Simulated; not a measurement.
**Quadrupolar parameters in AlHO2**

The cell is a Materials Project structure (computed, not necessarily an observed phase), its atoms then relaxed with PBE in this cell.

Space group Pnma (No. 62); a = 9.3871, b = 2.8380, c = 4.3860 Å.

| site | Wyckoff | site symmetry | x | y | z |
| --- | --- | --- | --- | --- | --- |
| Al | 4c | .m. | 0.3573 | 0.2500 | 0.4497 |
| H | 4c | .m. | 0.5931 | 0.2500 | 0.0855 |
| O9 | 4c | .m. | 0.6962 | 0.2500 | 0.7997 |
| O13 | 4c | .m. | 0.5553 | 0.2500 | 0.3027 |

One atom of each set is listed.

The numbers come from a DFT calculation (PBE, plane waves and PAW, scalar-relativistic, 420 eV cutoff, Γ-centred 3×8×5 k-points, Fermi–Dirac smearing 0.02 eV).

C_Q = eQV_zz/h, which is 24.18 MHz for Q = 1 b and V_zz = 10²¹ V/m²; η = (V_xx − V_yy)/V_zz.

27Al: I = 5/2, Q = 146.6 mb; ²H: I = 1, Q = 2.858 mb; O-17: I = 5/2, Q = -25.58 mb. Quadrupole moments are those of Pyykkö's year-2017 table.

| site | atoms | first shell | V_xx, V_yy, V_zz (10²¹ V/m²) | η | C_Q (MHz) |
| --- | --- | --- | --- | --- | --- |
| Al | 4 | 6 O at 1.86–1.97 Å | -0.12, -0.59, 0.71 | 0.66 | 2.51 |
| H | 4 | 1 O at 1.02 Å; also 1 O at 1.58 Å | -1.12, -1.18, 2.30 | 0.02 | 0.159 |
| O9 | 4 | 3 Al at 1.86–1.87 Å; also 3 H at 1.58–2.61 Å | 0.62, 2.16, -2.78 | 0.55 | 1.72 |
| O13 | 4 | 1 H at 1.02 Å, 3 Al at 1.97 Å; also 1 Al at 3.04 Å | -3.38, -4.34, 7.72 | 0.12 | -4.78 |

At H V_zz points along its bond to O (within 4°). At O9 V_zz stands upright on the plane through its three neighbours (within 5°). At O13 V_zz points along its shortest bond, to H (within 3°).

At this cell the PBE pressure is 6 GPa, so with PBE the cell would grow if it were relaxed. The entry's cell may itself be off.

The relaxation (9 steps) took 56 s of wall time (56 s of CPU time) and 0.52 GiB at its peak, on 1 thread of Intel Xeon Platinum 8375C CPU @ 2.90GHz (Ice Lake) (x86_64; 16 cores open to the job, memory cap 2.5 GiB, no GPU), a shared host with a load of 0.4 a core.
